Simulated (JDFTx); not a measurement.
# Zn (P6_3/mmc) in JDFTx: equation of state

How stiff is Zn in PBEsol, and what volume does it want? The cell is scaled to several volumes.

Everything below comes from runs of JDFTx 1.7.0 (patched build). Logs are shortened: lines on timing, memory, paths and dates and some standing lists are left out, and cuts for length are marked. The log counts tension as positive stress, the text compression.

### 1 The structure

It takes space group P6_3/mmc (No. 194, hexagonal). Conventional cell: a = 2.670 Å, b = 2.670 Å, c = 4.966 Å, α = 90.00°, β = 90.00°, γ = 120.00°. Zn (site symmetry -6m2) has 12 Zn at 2.67 to 2.92 Å as nearest neighbours.

### 2 Equation of state, PBEsol, 14.41 Å³/atom (volume scaled by 0.94)

Zn.in

```
lattice \
    4.9425690608    -2.4712845303     0.0000000000 \
    0.0000000000     4.2803903667     0.0000000000 \
    0.0000000000     0.0000000000     9.1928082232
coords-type Lattice
ion Zn     0.6666666667     0.3333333333     0.7500000000 1
ion Zn     0.3333333333     0.6666666667     0.2500000000 1

ion-species pseudo/Zn.upf
elec-cutoff 42 336
elec-ex-corr gga-PBEsol
kpoint-folding 11 11 6
elec-smearing Fermi 0.0018374661
elec-n-bands 27
electronic-SCF nIterations 100 energyDiffThreshold 1e-09
electronic-minimize nIterations 30 energyDiffThreshold 1e-7
forces-output-coords Cartesian

dump-name run.$VAR
dump End Ecomponents EigStats BandEigs Kpoints Forces Stress
```

Potentials or basis: PseudoDojo-SR-PBEsol-0.4.1-standard with smoothed tails.

Launch:

```sh
$ jdftx -c 1 -i Zn.in -o Zn.out
```

Log:

```text
*************** JDFTx 1.7.0 (patched build) ***************

Input parsed successfully to the following command list (including defaults):
[... the input with its defaults ...]

---------- Setting up symmetries ----------

Found 24 point-group symmetries of the bravais lattice
Found 24 space-group symmetries with basis
Applied RMS atom displacement 2.85359e-10 bohrs to make symmetries exact.

---------- Initializing the Grid ----------
R =
[      4.94257     -2.47128            0  ]
[            0      4.28039            0  ]
[            0            0      9.19281  ]
unit cell volume = 194.484
G =
[    1.27124    0.73395         -0  ]
[          0     1.4679          0  ]
[          0         -0   0.683489  ]
Minimum fftbox size, Smin = [  44  44  76  ]
Chosen fftbox size, S = [  48  48  80  ]

---------- Initializing tighter grid for wavefunction operations ----------
R =
[      4.94257     -2.47128            0  ]
[            0      4.28039            0  ]
[            0            0      9.19281  ]
unit cell volume = 194.484
G =
[    1.27124    0.73395         -0  ]
[          0     1.4679          0  ]
[          0         -0   0.683489  ]
Minimum fftbox size, Smin = [  32  32  56  ]
Chosen fftbox size, S = [  32  32  56  ]

---------- Exchange Correlation functional ----------
Initalized PBEsol GGA exchange.
Initalized PBEsol GGA correlation.

---------- Setting up pseudopotentials ----------
Width of ionic core gaussian charges (only for fluid interactions / plotting) set to 0

Reading pseudopotential file 'pseudo/Zn.upf':
  'Zn' pseudopotential, 'PBESOL' functional
  Generated using ONCVPSP code by D. R. Hamann
  20 valence electrons, 4 orbitals, 6 projectors, 1001 radial grid points, with lMax = 2
    3S    l: 0   occupation:  2.0   eigenvalue: -4.737836
    3P    l: 1   occupation:  6.0   eigenvalue: -3.059602
    3D    l: 2   occupation: 10.0   eigenvalue: -0.373698
    4S    l: 0   occupation:  2.0   eigenvalue: -0.220431
  Core radius for overlap checks: 1.79 bohrs.

Initialized 1 species with 2 total atoms.

Folded 1 k-points by 11x11x6 to 726 k-points.

---------- Setting up k-points, bands, fillings ----------
Reduced to 64 k-points under symmetry.
Computing the number of bands and number of electrons
Calculating initial fillings.
nElectrons:  40.000000   nBands: 27   nStates: 64

----- Setting up reduced wavefunction bases (one per k-point) -----
average nbasis = 2528.346 , ideal nbasis = 2528.438

---------- Setting up ewald sum ----------
Optimum gaussian width for ewald sums = 2.059206 bohr.
Real space sum over 1521 unit cells with max indices [  6  6  4  ]
Reciprocal space sum over 2057 terms with max indices [  5  5  8  ]

---------- Allocating electronic variables ----------
Initializing wave functions:  linear combination of atomic orbitals
Note: number of bands (27) exceeds available atomic orbitals (20)
Zn pseudo-atom occupations:   s ( 2 2 )  p ( 6 )  d ( 10 )
	FillingsUpdate:  mu: +0.595897006  nElectrons: 40.000000
LCAOMinimize: Iter:   0  F: -412.9025203248373259  |grad|_K:  6.904e-04  alpha:  1.000e+00
	FillingsUpdate:  mu: +0.600093696  nElectrons: 40.000000
LCAOMinimize: Iter:   1  F: -412.9087733406873895  |grad|_K:  1.129e-05  alpha:  6.124e-01  linmin:  1.309e-01  cgtest: -8.773e-01
	FillingsUpdate:  mu: +0.600089930  nElectrons: 40.000000
[... 8 lines of inner loops ...]
	FillingsUpdate:  mu: +0.600032444  nElectrons: 40.000000
LCAOMinimize: Iter:   5  F: -412.9087754920917632  |grad|_K:  3.665e-09  alpha:  7.378e-02  linmin: -1.428e-01  cgtest:  9.997e-01
LCAOMinimize: Encountered beta<0, resetting CG.
LCAOMinimize: Converged (|Delta F|<1.000000e-06 for 2 iters).

-------- Electronic minimization -----------
Will mix electronic density at each iteration.
	FillingsUpdate:  mu: +0.600032444  nElectrons: 40.000000
	FillingsUpdate:  mu: +0.575260413  nElectrons: 40.000000
SCF: Cycle:  0   F: -412.972390733191730   dF: -6.362e-02   |Residual|: 3.276e-02   |deigs|: 5.863e-02
	FillingsUpdate:  mu: +0.576074706  nElectrons: 40.000000
SCF: Cycle:  1   F: -412.973078492166849   dF: -6.878e-04   |Residual|: 1.265e-02   |deigs|: 6.684e-03
	FillingsUpdate:  mu: +0.576371112  nElectrons: 40.000000
SCF: Cycle:  2   F: -412.973114565406604   dF: -3.607e-05   |Residual|: 4.385e-03   |deigs|: 1.581e-03
	FillingsUpdate:  mu: +0.576275784  nElectrons: 40.000000
SCF: Cycle:  3   F: -412.973117812046894   dF: -3.247e-06   |Residual|: 1.493e-03   |deigs|: 8.161e-04
	FillingsUpdate:  mu: +0.576371075  nElectrons: 40.000000
SCF: Cycle:  4   F: -412.973119050815569   dF: -1.239e-06   |Residual|: 5.440e-04   |deigs|: 5.119e-04
	FillingsUpdate:  mu: +0.576356392  nElectrons: 40.000000
SCF: Cycle:  5   F: -412.973119193094362   dF: -1.423e-07   |Residual|: 1.166e-04   |deigs|: 1.562e-04
	FillingsUpdate:  mu: +0.576352014  nElectrons: 40.000000
SCF: Cycle:  6   F: -412.973119204061391   dF: -1.097e-08   |Residual|: 6.130e-05   |deigs|: 9.311e-05
	FillingsUpdate:  mu: +0.576353367  nElectrons: 40.000000
SCF: Cycle:  7   F: -412.973119206505260   dF: -2.444e-09   |Residual|: 2.274e-05   |deigs|: 7.484e-05
	FillingsUpdate:  mu: +0.576354239  nElectrons: 40.000000
SCF: Cycle:  8   F: -412.973119206953527   dF: -4.483e-10   |Residual|: 9.106e-06   |deigs|: 6.940e-05
	FillingsUpdate:  mu: +0.576353929  nElectrons: 40.000000
SCF: Cycle:  9   F: -412.973119207078867   dF: -1.253e-10   |Residual|: 3.793e-06   |deigs|: 6.579e-05
SCF: Converged (|Delta E|<1.000000e-09 for 2 iters).

Setting wave functions to eigenvectors of Hamiltonian

# Stress tensor in Cartesian coordinates [Eh/a0^3]:
[  1.91827e-05            0            0  ]
[            0  1.91827e-05            0  ]
[            0            0  8.94576e-05  ]

# Ionic positions in lattice coordinates:
ion Zn   0.666666666666667   0.333333333333333   0.750000000000000 1
ion Zn   0.333333333333333   0.666666666666667   0.250000000000000 1

# Forces in Cartesian coordinates:
force Zn   0.000000000000000  -0.000000000000000   0.000000000000000 1
force Zn  -0.000000000000000   0.000000000000000   0.000000000000000 1

# Energy components:
   Eewald =     -250.5488659359174903
       EH =      136.0408306474410267
     Eloc =     -347.3263643451741132
      Enl =      -95.7726608493819498
      Exc =      -44.4835969615197229
 Exc_core =        4.8597072357995135
       KE =      184.2580005428658012
-------------------------------------
     Etot =     -412.9729496658869721
       TS =        0.0001695411918933
-------------------------------------
        F =     -412.9731192070788666

IonicMinimize: Iter:   0  F: -412.973119207078867  |grad|_K:  3.750e-36
IonicMinimize: Converged (|grad|_K<1.000000e-04).

#--- Lowdin population analysis ---
# oxidation-state Zn +0.573 +0.573

Dumping 'run.eigStats' ...
	eMin: -4.060614 at state 0 ( [ +0.000000 +0.000000 +0.000000 ] spin 0 )
	HOMO: +0.575123 at state 62 ( [ +0.272727 +0.363636 +0.333333 ] spin 0 )
	mu  : +0.576354
	LUMO: +0.576467 at state 62 ( [ +0.272727 +0.363636 +0.333333 ] spin 0 )
	eMax: +1.348495 at state 4 ( [ +0.000000 +0.090909 +0.000000 ] spin 0 )
	HOMO-LUMO gap: +0.001344
	Optical gap  : +0.001344 at state 62 ( [ +0.272727 +0.363636 +0.333333 ] spin 0 )
Done!
```

Run time: 59 s. Hardware: 1 thread of Intel Xeon 6975P-C (Granite Rapids), shared host; peak memory 0.21 GiB.

Results:

```
Free energy            : -11237.5711 eV
Pressure               : -1.3 GPa
Band gap on the k mesh : none (metal or under the smearing width)
```

### 3 Equation of state, PBEsol, 14.72 Å³/atom (volume scaled by 0.96)

Edit Zn.in of step 2 so:

```diff
@@ -1,5 +1,5 @@
 lattice \
-    4.9425690608    -2.4712845303     0.0000000000 \
-    0.0000000000     4.2803903667     0.0000000000 \
-    0.0000000000     0.0000000000     9.1928082232
+    4.9773770320    -2.4886885160     0.0000000000 \
+    0.0000000000     4.3105349539     0.0000000000 \
+    0.0000000000     0.0000000000     9.2575484423
 coords-type Lattice
@@ -19,2 +19,2 @@
 dump-name run.$VAR
-dump End Ecomponents EigStats BandEigs Kpoints Forces Stress
+dump End Ecomponents EigStats BandEigs Kpoints Forces Stress ElecDensity Dtot KEdensity
```

Potentials or basis: PseudoDojo-SR-PBEsol-0.4.1-standard with smoothed tails.

Launch:

```sh
$ jdftx -c 1 -i Zn.in -o Zn.out
```

Run time: 56 s. Hardware: 1 thread of Intel Xeon 6975P-C (Granite Rapids), shared host; peak memory 0.23 GiB.

Results (log left out):

```
Free energy            : -11237.5629 eV
Pressure               : -3.0 GPa
Band gap on the k mesh : none (metal or under the smearing width)
```

### 4 Equation of state, PBEsol, 15.02 Å³/atom (volume scaled by 0.98)

Edit Zn.in of step 3 so:

```diff
@@ -1,5 +1,5 @@
 lattice \
-    4.9773770320    -2.4886885160     0.0000000000 \
-    0.0000000000     4.3105349539     0.0000000000 \
-    0.0000000000     0.0000000000     9.2575484423
+    5.0117048549    -2.5058524275     0.0000000000 \
+    0.0000000000     4.3402637205     0.0000000000 \
+    0.0000000000     0.0000000000     9.3213956215
 coords-type Lattice
```

Launch:

```sh
$ jdftx -c 1 -i Zn.in -o Zn.out
```

It took 52 s on 1 thread of Intel Xeon 6975P-C (Granite Rapids), shared host; peak memory 0.24 GiB.

It converged, with:

```
Free energy            : -11237.5486 eV
Pressure               : -4.5 GPa
Band gap on the k mesh : none (metal or under the smearing width)
```

### 5 Equation of state, PBEsol, 15.33 Å³/atom

Edit Zn.in of step 4 so:

```diff
@@ -1,5 +1,5 @@
 lattice \
-    5.0117048549    -2.5058524275     0.0000000000 \
-    0.0000000000     4.3402637205     0.0000000000 \
-    0.0000000000     0.0000000000     9.3213956215
+    5.0455687528    -2.5227843764     0.0000000000 \
+    0.0000000000     4.3695907164     0.0000000000 \
+    0.0000000000     0.0000000000     9.3843799349
 coords-type Lattice
```

Launch:

```sh
$ jdftx -c 1 -i Zn.in -o Zn.out
```

Run time: 56 s. Hardware: 1 thread of Intel Xeon 6975P-C (Granite Rapids), shared host; peak memory 0.25 GiB.

Results (log left out):

- Free energy: -11237.5290 eV
- Pressure: -5.8 GPa
- Band gap on the k mesh: none (metal or under the smearing width)

### 6 Equation of state, PBEsol, 15.64 Å³/atom (volume scaled by 1.02)

Edit Zn.in of step 5 so:

```diff
@@ -1,5 +1,5 @@
 lattice \
-    5.0455687528    -2.5227843764     0.0000000000 \
-    0.0000000000     4.3695907164     0.0000000000 \
-    0.0000000000     0.0000000000     9.3843799349
+    5.0789840891    -2.5394920447     0.0000000000 \
+    0.0000000000     4.3985292466     0.0000000000 \
+    0.0000000000     0.0000000000     9.4465299576
 coords-type Lattice
```

Potentials or basis: PseudoDojo-SR-PBEsol-0.4.1-standard with smoothed tails.

Launch:

```sh
$ jdftx -c 1 -i Zn.in -o Zn.out
```

Wall time 55 s (1 thread of Intel Xeon 6975P-C (Granite Rapids), shared host); peak memory 0.25 GiB.

The run converged. Its results:

| Quantity | Value |
| --- | --- |
| Free energy | -11237.5046 eV |
| Pressure | -6.9 GPa |
| Band gap on the k mesh | none (metal or under the smearing width) |

### 7 Equation of state, PBEsol, 15.94 Å³/atom (volume scaled by 1.04)

Edit Zn.in of step 6 so:

```diff
@@ -1,5 +1,5 @@
 lattice \
-    5.0789840891    -2.5394920447     0.0000000000 \
-    0.0000000000     4.3985292466     0.0000000000 \
-    0.0000000000     0.0000000000     9.4465299576
+    5.1119654295    -2.5559827147     0.0000000000 \
+    0.0000000000     4.4270919252     0.0000000000 \
+    0.0000000000     0.0000000000     9.5078727801
 coords-type Lattice
```

Launch:

```sh
$ jdftx -c 1 -i Zn.in -o Zn.out
```

Run time: 55 s. Hardware: 1 thread of Intel Xeon 6975P-C (Granite Rapids), shared host; peak memory 0.25 GiB.

The run converged. Its results:

* Free energy: -11237.4762 eV
* Pressure: -7.9 GPa
* Band gap on the k mesh: none (metal or under the smearing width)

### 8 Equation of state, PBEsol, 16.25 Å³/atom (volume scaled by 1.06)

Edit Zn.in of step 7 so:

```diff
@@ -1,5 +1,5 @@
 lattice \
-    5.1119654295    -2.5559827147     0.0000000000 \
-    0.0000000000     4.4270919252     0.0000000000 \
-    0.0000000000     0.0000000000     9.5078727801
+    5.1445265968    -2.5722632983     0.0000000000 \
+    0.0000000000     4.4552907233     0.0000000000 \
+    0.0000000000     0.0000000000     9.5684341120
 coords-type Lattice
```

Launch:

```sh
$ jdftx -c 1 -i Zn.in -o Zn.out
```

Run time: 55 s. Hardware: 1 thread of Intel Xeon 6975P-C (Granite Rapids), shared host; peak memory 0.25 GiB.

It converged, with:

- Free energy: -11237.4443 eV
- Pressure: -8.8 GPa
- Band gap on the k mesh: none (metal or under the smearing width)

### 9 Equation of state, PBEsol

Potentials or basis: PseudoDojo-SR-PBEsol-0.4.1-standard with smoothed tails.

This step only gathers the single runs of the series.

What came out:

```yaml
Equilibrium_volume: "14.21 Å³/atom (rough: see the caveat)"
Bulk_modulus_at_fixed_shape_and_positions: 93 GPa (rough)
```

Energy against volume, from the lowest point:
```
volume (Å³/atom)  energy (meV/atom)
          14.410               0.00
          14.716               4.08
          15.023              11.22
          15.330              21.05
          15.636              33.22
          15.943              47.41
          16.249              63.37
```

Caveat: the minimum lies near or beyond the end of the volumes run; the cell was scaled at fixed shape and fractional positions, which overstates the stiffness of a crystal with free parameters, most of all of layers and chains.
